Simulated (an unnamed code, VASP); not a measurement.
# Two plane-wave programs on CsH

The input INCAR:

```
ALGO     = Normal         # electronic algorithm
EDIFF    = 1E-6           # SCF threshold, eV
ENCUT    = 520            # plane-wave cutoff, eV
GGA      = RP             # functional
ISIF     = 2              # what is computed and relaxed
ISMEAR   = 0              # smearing method
LASPH    = T              # aspherical terms in the spheres
LCHARG   = T              # write CHGCAR
LELF     = T              # ELF
LREAL    = F              # projectors in reciprocal space
LVHAR    = T            
LWAVE    = F              # write WAVECAR
NBANDS   = 12             # bands
NELM     = 80             # most SCF steps
PREC     = Accurate       # precision mode
SIGMA    = 0.1            # smearing width, eV
```

Contents of KPOINTS:

```
k-points
0
Gamma
  6 6 6
```

POSCAR

```
CsH
1.0
    0.0000000000      3.1880000000      3.1880000000
    3.1880000000      0.0000000000      3.1880000000
    3.1880000000      3.1880000000      0.0000000000
Cs H
1 1
Direct
    0.0000000000      0.0000000000      0.0000000000
    0.5000000000      0.5000000000      0.5000000000
```

Input for the unnamed code:

```yaml
crystal:
  lattice:
    - [0.0, 3.188, 3.188]
    - [3.188, 0.0, 3.188]
    - [3.188, 3.188, 0.0]
  atoms:
    - { symbol: Cs, position: [0.0, 0.0, 0.0] }
    - { symbol: H, position: [0.5, 0.5, 0.5] }
basis:
  ecutwfc: 420
  ecutrho_ratio: 5
kpoints:
  mp_grid: { grid: [6, 6, 6] }
hamiltonian:
  xc: rpbe
scf:
  occupations: { method: gaussian, width: 0.1 }
output:
  forces: true
  stress: true
  eigenvalues: true
  dos: {}
  populations: true
```

Alike in both runs: task single point; functional RPBE; k mesh 6 × 6 × 6; occupations gaussian, width 0.1 eV; no spin polarisation.

|  | VASP | unnamed code |
| --- | --- | --- |
| version | VASP 6.6.1 | unnamed code |
| potentials or method | VASP PAW PBE potentials, release 64 (Cs_sv, H) | scalar-relativistic, plane waves, PAW |
| plane-wave cutoff (eV) | 520 | 420 |
| valence electrons in the cell | 10 | 10 |

|  | VASP | unnamed code | unnamed code less VASP |
| --- | --- | --- | --- |
| gap on the k mesh at the Fermi level (eV) | 2.58 | 2.59 | +0.017 |
| least direct gap on the mesh (eV) | 2.58 | 2.59 | +0.017 |
| pressure (GPa) | 1.2 | 1.2 | -0.02 |

Caveats: the PAW data sets were made with another functional, which shifts forces and pressure a little (VASP); spin-orbit coupling is left out, which moves the levels of the heavy elements. A k mesh can miss the band edges. Expect the measured gap to be larger: semilocal functionals such as RPBE lack the derivative discontinuity.

Run times:

|  | unnamed code | VASP |
| --- | --- | --- |
| wall time | 2.4 s | not given |
| run on | 1 thread | 1 core |
| processor | not recorded | Intel Xeon 6975P-C (Granite Rapids) |
| launch command | `dft run input.yaml --threads 1 --pin off --max-ram 1331MiB --backend cpu --events-out ev --progress --plain --runs-dir out` | `mpirun -np 1 vasp_std > vasp.out` |

Each time is that of a single run on a host shared with other jobs, which can slow it. A time includes anything else that the run computed. The unnamed code was a development build. These times show the scale of the cost.
